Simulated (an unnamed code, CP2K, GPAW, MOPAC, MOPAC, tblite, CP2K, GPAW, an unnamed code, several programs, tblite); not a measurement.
**Mg2Si from cheap methods to r2SCAN**

Aim: run Mg2Si through methods of unlike cost and see what each gets.

Program: MOPAC, tblite, CP2K, GPAW, the unnamed code (versions at each run). Level of theory: no spin polarisation, static lattice; gaps from single points on the cell relaxed beforehand with r²SCAN. These are calculated values, not measurements.

### Step 1. The system as given

The structure is cubic, space group Fm-3m (No. 225). The conventional cell has a = 6.338 Å, b = 6.338 Å, c = 6.338 Å, α = 90.00°, β = 90.00°, γ = 90.00°. Mg (site symmetry -43m) is surrounded by 4 Si at 2.74 Å. Around Si (site symmetry m-3m) lie 8 Mg at 2.74 Å.

As a file:

```
Mg Si
1.0
     0.00000    3.16897    3.16897
     3.16897    0.00000    3.16897
     3.16897    3.16897    0.00000
Mg Si
2 1
Direct
  0.25000 0.25000 0.25000
  0.75000 0.75000 0.75000
  0.00000 0.00000 0.00000
```

The structure type (database structure) is imposed and need not be the compound's stable one.

### Step 2. PM6 (semi-empirical, MOPAC 23.2.5)

The gap of PM6 and PM7 is a difference of Hartree-Fock-like orbital energies, with no screening; it often comes out too large, and it hangs on the parameters.

The input, run.mop:

```
PM6 1SCF GRADIENTS AUX(PRECISION=6) THREADS=1
crystal as a cluster of 2x2x2 conventional cells

Mg 7.922426 1 1.584485 1 1.584485 1
Mg 11.091397 1 4.753456 1 4.753456 1
Si 6.337941 1 0.000000 1 0.000000 1
Mg 11.091397 1 4.753456 1 1.584485 1
Mg 1.584485 1 7.922426 1 4.753456 1
Si 9.506912 1 3.168971 1 0.000000 1
Mg 11.091397 1 1.584485 1 4.753456 1
Mg 1.584485 1 4.753456 1 7.922426 1
Si 9.506912 1 0.000000 1 3.168971 1
Mg 1.584485 1 1.584485 1 1.584485 1
Mg 4.753456 1 4.753456 1 4.753456 1
Si 0.000000 1 0.000000 1 0.000000 1
Mg 4.753456 1 4.753456 1 1.584485 1
Mg 7.922426 1 7.922426 1 4.753456 1
Si 3.168971 1 3.168971 1 0.000000 1
Mg 7.922426 1 7.922426 1 1.584485 1
Mg 11.091397 1 11.091397 1 4.753456 1
Si 6.337941 1 6.337941 1 0.000000 1
Mg 11.091397 1 11.091397 1 1.584485 1
Mg 1.584485 1 1.584485 1 4.753456 1
Si 9.506912 1 9.506912 1 0.000000 1
Mg 4.753456 1 1.584485 1 4.753456 1
Mg 7.922426 1 4.753456 1 7.922426 1
Si 3.168971 1 0.000000 1 3.168971 1
Mg 7.922426 1 4.753456 1 4.753456 1
Mg 11.091397 1 7.922426 1 7.922426 1
Si 6.337941 1 3.168971 1 3.168971 1
Mg 11.091397 1 7.922426 1 4.753456 1
Mg 1.584485 1 11.091397 1 7.922426 1
Si 9.506912 1 6.337941 1 3.168971 1
Mg 7.922426 1 1.584485 1 7.922426 1
Mg 11.091397 1 4.753456 1 11.091397 1
Si 6.337941 1 0.000000 1 6.337941 1
Mg 11.091397 1 4.753456 1 7.922426 1
Mg 1.584485 1 7.922426 1 11.091397 1
Si 9.506912 1 3.168971 1 6.337941 1
Mg 11.091397 1 1.584485 1 11.091397 1
Mg 1.584485 1 4.753456 1 1.584485 1
Si 9.506912 1 0.000000 1 9.506912 1
Mg 1.584485 1 7.922426 1 1.584485 1
Mg 4.753456 1 11.091397 1 4.753456 1
Si 0.000000 1 6.337941 1 0.000000 1
Mg 4.753456 1 11.091397 1 1.584485 1
Mg 7.922426 1 1.584485 1 4.753456 1
Si 3.168971 1 9.506912 1 0.000000 1
Mg 1.584485 1 4.753456 1 4.753456 1
Mg 4.753456 1 7.922426 1 7.922426 1
Si 0.000000 1 3.168971 1 3.168971 1
Mg 4.753456 1 7.922426 1 4.753456 1
Mg 7.922426 1 11.091397 1 7.922426 1
Si 3.168971 1 6.337941 1 3.168971 1
Mg 7.922426 1 11.091397 1 4.753456 1
Mg 11.091397 1 1.584485 1 7.922426 1
Si 6.337941 1 9.506912 1 3.168971 1
Mg 1.584485 1 1.584485 1 7.922426 1
Mg 4.753456 1 4.753456 1 11.091397 1
Si 0.000000 1 0.000000 1 6.337941 1
Mg 4.753456 1 4.753456 1 7.922426 1
Mg 7.922426 1 7.922426 1 11.091397 1
Si 3.168971 1 3.168971 1 6.337941 1
Mg 7.922426 1 7.922426 1 7.922426 1
Mg 11.091397 1 11.091397 1 11.091397 1
Si 6.337941 1 6.337941 1 6.337941 1
Mg 11.091397 1 11.091397 1 7.922426 1
Mg 1.584485 1 1.584485 1 11.091397 1
Si 9.506912 1 9.506912 1 6.337941 1
Mg 4.753456 1 1.584485 1 11.091397 1
Mg 7.922426 1 4.753456 1 1.584485 1
Si 3.168971 1 0.000000 1 9.506912 1
Mg 7.922426 1 4.753456 1 11.091397 1
Mg 11.091397 1 7.922426 1 1.584485 1
Si 6.337941 1 3.168971 1 9.506912 1
Mg 11.091397 1 7.922426 1 11.091397 1
Mg 1.584485 1 11.091397 1 1.584485 1
Si 9.506912 1 6.337941 1 9.506912 1
Mg 1.584485 1 11.091397 1 4.753456 1
Mg 4.753456 1 1.584485 1 7.922426 1
Si 0.000000 1 9.506912 1 3.168971 1
Mg 1.584485 1 7.922426 1 7.922426 1
Mg 4.753456 1 11.091397 1 11.091397 1
Si 0.000000 1 6.337941 1 6.337941 1
Mg 4.753456 1 11.091397 1 7.922426 1
Mg 7.922426 1 1.584485 1 11.091397 1
Si 3.168971 1 9.506912 1 6.337941 1
Mg 1.584485 1 4.753456 1 11.091397 1
Mg 4.753456 1 7.922426 1 1.584485 1
Si 0.000000 1 3.168971 1 9.506912 1
Mg 4.753456 1 7.922426 1 11.091397 1
Mg 7.922426 1 11.091397 1 1.584485 1
Si 3.168971 1 6.337941 1 9.506912 1
Mg 7.922426 1 11.091397 1 11.091397 1
Mg 11.091397 1 1.584485 1 1.584485 1
Si 6.337941 1 9.506912 1 9.506912 1
Mg 1.584485 1 11.091397 1 11.091397 1
Mg 4.753456 1 1.584485 1 1.584485 1
Si 0.000000 1 9.506912 1 9.506912 1
Tv 12.675882 1 0.000000 1 0.000000 1
Tv 0.000000 1 12.675882 1 0.000000 1
Tv 0.000000 1 0.000000 1 12.675882 1
```

Launch:

```
$ mopac run.mop
```

What it wrote, shortened:

```text
[...]
           Empirical Formula: Mg64 Si32  =    96 atoms
[...]
     SCF FIELD WAS ACHIEVED
[...]
                                                       MOPAC v23.2.5 Linux
          FINAL HEAT OF FORMATION =      -4395.10589 KCAL/MOL =  -18389.12304 KJ/MOL
          H.o.F. per unit cell    =       -137.34706 KCAL, for 32 unit cells, unit cell = Mg2 Si1
          GRADIENT NORM           =        662.77948          =       67.64464 PER ATOM
          IONIZATION POTENTIAL    =         12.710049 EV
          HOMO LUMO ENERGIES (EV) =        -12.710-10.501
          NO. OF FILLED LEVELS    =        128
          MOLECULAR WEIGHT        =       2454.2560         POINT GROUP:  C3v
          VOLUME OF UNIT CELL     =       2036.735 CUBIC ANGSTROMS
          DENSITY                 =          2.001 GRAMS/CC
                              A   =         12.676 ANGSTROMS
                              B   =         12.676 ANGSTROMS
                              C   =         12.676 ANGSTROMS
[...]
                             CARTESIAN COORDINATES
   1   Mg        7.922426000     1.584485000     1.584485000
   2   Mg       11.091397000     4.753456000     4.753456000
   3   Si        6.337941000     0.000000000     0.000000000
   4   Mg       11.091397000     4.753456000     1.584485000
   5   Mg        1.584485000     7.922426000     4.753456000
   6   Si        9.506912000     3.168971000     0.000000000
   7   Mg       11.091397000     1.584485000     4.753456000
   8   Mg        1.584485000     4.753456000     7.922426000
   9   Si        9.506912000     0.000000000     3.168971000
  10   Mg        1.584485000     1.584485000     1.584485000
  11   Mg        4.753456000     4.753456000     4.753456000
  12   Si        0.000000000     0.000000000     0.000000000
  13   Mg        4.753456000     4.753456000     1.584485000
[...]
              NET ATOMIC CHARGES AND DIPOLE CONTRIBUTIONS
  ATOM NO.   TYPE          CHARGE      No. of ELECS.   s-Pop       p-Pop       d-Pop
    1         Mg           1.219738        0.7803     0.74899     0.03127
    2         Mg           1.219691        0.7803     0.74904     0.03127
    3         Si          -2.439549        6.4395     1.77261     4.65521     0.01172
    4         Mg           1.219722        0.7803     0.74901     0.03127
    5         Mg           1.219726        0.7803     0.74901     0.03126
    6         Si          -2.439560        6.4396     1.77285     4.65498     0.01172
    7         Mg           1.219704        0.7803     0.74903     0.03127
    8         Mg           1.219708        0.7803     0.74903     0.03126
    9         Si          -2.439534        6.4395     1.77296     4.65485     0.01173
   10         Mg           1.219782        0.7802     0.74895     0.03127
   11         Mg           1.219665        0.7803     0.74906     0.03128
   12         Si          -2.439493        6.4395     1.77275     4.65502     0.01172
[...]
 * JOB ENDED NORMALLY *
[...]
```

Hardware: 1 thread of Arm Neoverse N1, shared host.

Gap 2.21 eV. The 96 atoms of the cluster fold only a few k-points onto the zone centre, so gap and energy may not be converged in the cluster's size.

### Step 3. GFN1-xTB (tight binding, tblite 0.8.0)

The input, run.py:

```python
import json
from ase import Atoms
from ase.build import make_supercell
from ase.units import Bohr, GPa, Hartree
from tblite.interface import Calculator

atoms = Atoms(['Mg', 'Mg', 'Si'],
              cell=[[0.0, 3.16897055, 3.16897055], [3.16897055, 0.0, 3.16897055], [3.16897055, 3.16897055, 0.0]],
              scaled_positions=[[0.25, 0.25, 0.25], [0.75, 0.75, 0.75], [0.0, 0.0, 0.0]],
              pbc=True)
cluster = make_supercell(atoms, [[-2, 2, 2], [2, -2, 2], [2, 2, -2]])
calc = Calculator('GFN1-xTB', cluster.numbers, cluster.positions / Bohr, lattice=cluster.cell[:] / Bohr, periodic=cluster.pbc)
calc.set('temperature', 0.02 / Hartree)
calc.set('max-iter', 150)
res = calc.singlepoint()
levels = res.get('orbital-energies') * Hartree
nv = round(res.get('orbital-occupations').sum() / 2)
cells = len(cluster) // len(atoms)
out = {'energy_per_cell': res.get('energy') * Hartree / cells, 'homo': levels[nv - 1], 'lumo': levels[nv],
       'stress': (-res.get('virial') * Hartree / cluster.get_volume() / GPa).tolist(), 'charges': res.get('charges')[:len(atoms)].tolist(), 'electrons': 2 * nv / cells}
json.dump(out, open('results.json', 'w'))
for key, value in out.items():
    print(key, value)
```

Launch:

```
$ python run.py
```

What it wrote:

```text
------------------------------------------------------------
  cycle        total energy    energy error   density error
------------------------------------------------------------
      1     -103.3000377372  -1.0292187E+02   7.9011821E-01
      2     -104.0705063748  -7.7046864E-01   3.7719000E-01
      3     -104.1368674070  -6.6361032E-02   1.7658251E-01
      4     -104.1257799551   1.1087452E-02   3.2231250E-02
      5     -104.0185185744   1.0726138E-01   6.0801723E-02
      6     -104.1396502900  -1.2113172E-01   1.1164078E-02
      7     -104.1392240239   4.2626614E-04   8.7615066E-03
      8     -104.1389781989   2.4582496E-04   9.1695000E-03
      9     -104.1389773855   8.1345129E-07   9.4356856E-03
     10     -104.1398302282  -8.5284270E-04   6.7218719E-03
     11     -104.1404297529  -5.9952475E-04   3.1624364E-03
     12     -104.1404093314   2.0421518E-05   2.4788633E-03
     13     -104.1404844961  -7.5164657E-05   1.2535019E-03
     14     -104.1404957842  -1.1288127E-05   5.8236761E-04
     15     -104.1404967994  -1.0152375E-06   3.5613564E-04
     16     -104.1404969453  -1.4591923E-07   2.5356759E-04
     17     -104.1404970756  -1.3027120E-07   2.1553756E-04
     18     -104.1404971865  -1.1084687E-07   1.4702298E-04
     19     -104.1404971849   1.5789681E-09   1.3682951E-04
     20     -104.1404971805   4.3821444E-09   1.3641316E-04
     21     -104.1404972721  -9.1631790E-08   5.7983496E-05
     22     -104.1404972796  -7.4516038E-09   4.1372930E-05
     23     -104.1404972956  -1.6037959E-08   1.7832485E-05
------------------------------------------------------------

energy_per_cell -88.5564772712681
homo -5.242300121318597
lumo -5.242299088066054
stress [[13.274872788661058, -7.138954977408734e-06, -7.138869147711008e-06], [-7.138954977373671e-06, 13.274872787034665, -7.138901564185363e-06], [-7.138869147688021e-06, -7.138901564256361e-06, 13.274872791636058]]
charges [0.2290918190274529, 0.22907532736394765, -0.4582011013612676]
electrons 8.0
```

Hardware: 1 thread of Arm Neoverse N1, shared host.

No gap; pressure 13.3 GPa. The 96 atoms of the cluster fold only a few k-points onto the zone centre, so gap and energy may not be converged in the cluster's size.

Further single points at scaled volumes (the reference cell, shape and fractional coordinates held; logs not shown):

```csv
volume (Å³/atom),"energy (meV/atom, from the lowest)"
18.67,442.3
19.94,274.3
21.22,149.7
22.49,60.7
23.76,0.0
```

The lowest point lies at the end of the range, so no fit is made.

### Step 4. PBE/single-zeta (small basis, GPAW 26.7.0)

A small atomic basis brings errors of its own in gap and pressure, and the grid adds noise to the pressure.

The input, run.py:

```python
import json
from ase import Atoms
from gpaw import GPAW, PW, FermiDirac

atoms = Atoms(['Mg', 'Mg', 'Si'],
              cell=[[0.0, 3.16897055, 3.16897055], [3.16897055, 0.0, 3.16897055], [3.16897055, 3.16897055, 0.0]],
              scaled_positions=[[0.25, 0.25, 0.25], [0.75, 0.75, 0.75], [0.0, 0.0, 0.0]],
              pbc=True)
calc = GPAW(mode='lcao', basis='sz(dzp)', h=0.2, xc='PBE', kpts={'size': (4, 4, 4), 'gamma': True},
            occupations=FermiDirac(0.02), maxiter=100, legacy_gpaw=True, txt='gpaw.txt')
atoms.calc = calc
res = {'energy': atoms.get_potential_energy(force_consistent=True)}
res['electrons'] = calc.get_number_of_electrons()
res['k'] = calc.get_ibz_k_points().tolist()
res['levels'] = [calc.get_eigenvalues(kpt=i).tolist() for i in range(len(res['k']))]
points = [[0.0, 0.0, 0.0], [0.5, 0.0, 0.5], [0.625, 0.25, 0.625], [0.375, 0.375, 0.75], [0.5, 0.5, 0.5], [0.5, 0.25, 0.75], [0.0, 0.5, 0.5]]
bands = calc.fixed_density(kpts=points, symmetry='off', txt='bands.txt')
res['points'] = [bands.get_eigenvalues(kpt=i).tolist() for i in range(len(points))]
json.dump(res, open('results.json', 'w'))
print('free energy (eV):', round(res['energy'], 5))
```

Launch:

```
$ python run.py
```

What it wrote, shortened:

```text
[...]
    cutoffs:
[...]
  Total Charge: 0.000000
[...]
Number of atoms: 3
[...]
Number of bands in calculation: 19
Number of valence electrons: 24
[...]
iter:   1    -7.970552        c
[...]
iter:   7    -7.618177c       c -4.26c
Converged after 7 iterations.
Dipole moment: (-1.087289, -1.087289, -1.087289) |e|*Ang
Energy contributions relative to reference atoms: (reference = -18785.634028)
Kinetic:         +0.391829
Potential:       +3.826018
External:        +0.000000
XC:             -11.867814
Entropy (-ST):   -0.000000
Local:           +0.031791
SIC:             +0.000000
--------------------------
Free energy:     -7.618177
Extrapolated:    -7.618177
[...]
 Kpt  Band  Eigenvalues  Occupancy
  0    10      4.64716    1.99999
  0    11      4.64716    1.99999
  0    12      6.27929    0.00000
  0    13      7.14066    0.00000
  1    10      3.03458    2.00000
  1    11      3.03467    2.00000
  1    12      5.78250    0.00000
  1    13      7.06375    0.00000
Fermi level: 4.89716
Gap: 0.500 eV
Transition (v -> c):
  (s=0, k=0, n=11, [0.00, 0.00, 0.00]) -> (s=0, k=5, n=12, [0.50, 0.50, 0.00])
Direct/indirect transitions are different
Direct gap: 1.632 eV
Transition at: (s=0, k=0, n=11, [0.00, 0.00, 0.00])
free energy (eV): -7.61818
```

Run time: 24 s. Hardware: 1 thread of Arm Neoverse N1, shared host; peak memory 0.17 GiB.

Gap 0.50 eV.

### Step 5. PBE/SZV (small basis, CP2K 2026.2)

The input, run.inp:

```
&GLOBAL
 PROJECT run
 RUN_TYPE ENERGY_FORCE
 PRINT_LEVEL LOW
&END GLOBAL
&FORCE_EVAL
 METHOD QS
 STRESS_TENSOR ANALYTICAL
 &DFT
  BASIS_SET_FILE_NAME BASIS_MOLOPT
  POTENTIAL_FILE_NAME GTH_POTENTIALS
  &QS
   EXTRAPOLATION USE_GUESS
  &END QS
  &MGRID
   CUTOFF 700
   REL_CUTOFF 50
  &END MGRID
  &XC
   &XC_FUNCTIONAL PBE
   &END XC_FUNCTIONAL
  &END XC
  &KPOINTS
   SCHEME MONKHORST-PACK 5 5 5
   SYMMETRY F
   FULL_GRID F
  &END KPOINTS
  &SCF
   ADDED_MOS 9
   EPS_SCF 1e-6
   MAX_SCF 80
   &DIAGONALIZATION
   &END DIAGONALIZATION
   &MIXING
    METHOD BROYDEN_MIXING
    ALPHA 0.3
   &END MIXING
   &SMEAR
    METHOD FERMI_DIRAC
    ELECTRONIC_TEMPERATURE [K] 232
   &END SMEAR
   &PRINT
    &ITERATION_INFO
    &END ITERATION_INFO
   &END PRINT
  &END SCF
  &PRINT
   &BAND_STRUCTURE
    FILE_NAME bands.bs
    ADDED_MOS 6
    &KPOINT_SET
     UNITS B_VECTOR
     SPECIAL_POINT 0.00000000 0.00000000 0.00000000
     NPOINTS 0
    &END KPOINT_SET
    &KPOINT_SET
     UNITS B_VECTOR
     SPECIAL_POINT 0.50000000 0.00000000 0.50000000
     NPOINTS 0
    &END KPOINT_SET
    &KPOINT_SET
     UNITS B_VECTOR
     SPECIAL_POINT 0.62500000 0.25000000 0.62500000
     NPOINTS 0
    &END KPOINT_SET
    &KPOINT_SET
     UNITS B_VECTOR
     SPECIAL_POINT 0.37500000 0.37500000 0.75000000
     NPOINTS 0
    &END KPOINT_SET
    &KPOINT_SET
     UNITS B_VECTOR
     SPECIAL_POINT 0.50000000 0.50000000 0.50000000
     NPOINTS 0
    &END KPOINT_SET
    &KPOINT_SET
     UNITS B_VECTOR
     SPECIAL_POINT 0.50000000 0.25000000 0.75000000
     NPOINTS 0
    &END KPOINT_SET
    &KPOINT_SET
     UNITS B_VECTOR
     SPECIAL_POINT 0.00000000 0.50000000 0.50000000
     NPOINTS 0
    &END KPOINT_SET
    &KPOINT_SET
     UNITS B_VECTOR
     SPECIAL_POINT 0.25000000 0.00000000 0.00000000
     NPOINTS 0
    &END KPOINT_SET
    &KPOINT_SET
     UNITS B_VECTOR
     SPECIAL_POINT 0.00000000 0.25000000 0.00000000
     NPOINTS 0
    &END KPOINT_SET
    &KPOINT_SET
     UNITS B_VECTOR
     SPECIAL_POINT 0.00000000 0.00000000 0.25000000
     NPOINTS 0
    &END KPOINT_SET
    &KPOINT_SET
     UNITS B_VECTOR
     SPECIAL_POINT 0.25000000 0.25000000 0.00000000
     NPOINTS 0
    &END KPOINT_SET
    &KPOINT_SET
     UNITS B_VECTOR
     SPECIAL_POINT 0.25000000 0.00000000 0.25000000
     NPOINTS 0
    &END KPOINT_SET
    &KPOINT_SET
     UNITS B_VECTOR
     SPECIAL_POINT 0.00000000 0.25000000 0.25000000
     NPOINTS 0
    &END KPOINT_SET
    &KPOINT_SET
     UNITS B_VECTOR
     SPECIAL_POINT 0.25000000 0.25000000 0.25000000
     NPOINTS 0
    &END KPOINT_SET
   &END BAND_STRUCTURE
  &END PRINT
 &END DFT
 &SUBSYS
  &CELL
   A 4.48160113 0.00000000 0.00000000
   B 2.24080056 3.88118043 0.00000000
   C 2.24080056 1.29372681 3.65921200
  &END CELL
  &COORD
   SCALED
   Mg 0.25000000 0.25000000 0.25000000
   Mg 0.75000000 0.75000000 0.75000000
   Si 0.00000000 -0.00000000 -0.00000000
  &END COORD
  &KIND Mg
   BASIS_SET SZV-MOLOPT-SR-GTH
   POTENTIAL GTH-PBE
  &END KIND
  &KIND Si
   BASIS_SET SZV-MOLOPT-SR-GTH
   POTENTIAL GTH-PBE
  &END KIND
 &END SUBSYS
 &PRINT
  &STRESS_TENSOR
  &END STRESS_TENSOR
  &FORCES
  &END FORCES
 &END PRINT
&END FORCE_EVAL
```

Launch:

```
$ cp2k.psmp -i run.inp
```

What it wrote, shortened:

```text
[...]
 CP2K| version string:                                       CP2K version 2026.2
[...]
                             - Atoms:                                          3
[...]
                             - Spherical basis functions:                     14
[...]
 Number of electrons:                                                         24
[...]
     1 NoMix/Diag. 0.30E+00     1.40101854      -130.7397515900 -1.31E+02
[...]
     9 Broy./Diag. 0.30E+00     0.00000084      -130.2418900260 -1.67E-04
  *** SCF run converged in     9 steps ***
[...]
  Overlap energy of the core charge distribution:               0.00000000000000
  Self energy of the core charge distribution:               -302.95140284389026
  Core Hamiltonian energy:                                     89.39400380133338
  Hartree energy:                                             101.87821510886232
  Exchange-correlation energy:                                -18.56261438120067
  Electronic entropic energy:                                  -0.00009171112580
  Fermi energy:                                                 0.29491271535359
  Total energy:                                              -130.24189002600960
  Total energy (extrapolated to T->0):                       -130.24184417044671
[...]
 ENERGY| Total FORCE_EVAL ( QS ) energy [hartree]           -130.241958098561497
 FORCES| Atomic forces [hartree/bohr]
 FORCES|   Atom     x               y               z               |f|
 FORCES|      1 -3.07379910E-04 -1.77465888E-04 -1.25487345E-04   3.76461982E-04
 FORCES|      2  3.07379910E-04  1.77465888E-04  1.25487345E-04   3.76461982E-04
 FORCES|      3  6.27163903E-16 -4.00209581E-16  2.17134129E-15   2.29526148E-15
 FORCES| Sum     3.25697657E-14  5.58277077E-14  5.58350391E-14
 FORCES| Total atomic force                                       8.54112064E-14
 STRESS| Analytical stress tensor [bar]
 STRESS|                        x                   y                   z
 STRESS|      x        5.32833507597E+04   3.63794307866E+03   2.57241421958E+03
 STRESS|      y        3.63794307866E+03   4.90826159331E+04   1.48518390285E+03
 STRESS|      z        2.57241421958E+03   1.48518390285E+03   4.80324324363E+04
 STRESS| 1/3 Trace                                             5.01327997097E+04
 STRESS| Determinant                                           1.24568339781E+14
[...]
```

No gap; pressure 5.0 GPa.

Further single points at scaled volumes (the reference cell, shape and fractional coordinates held; logs not shown):

```csv
volume (Å³/atom),"energy (meV/atom, from the lowest)"
18.67,174.5
19.94,88.5
21.22,35.4
22.49,17.1
23.76,0.0
```

The lowest point lies at the end of the range, so no fit is made.

(Part 1 of 2 ends here.)
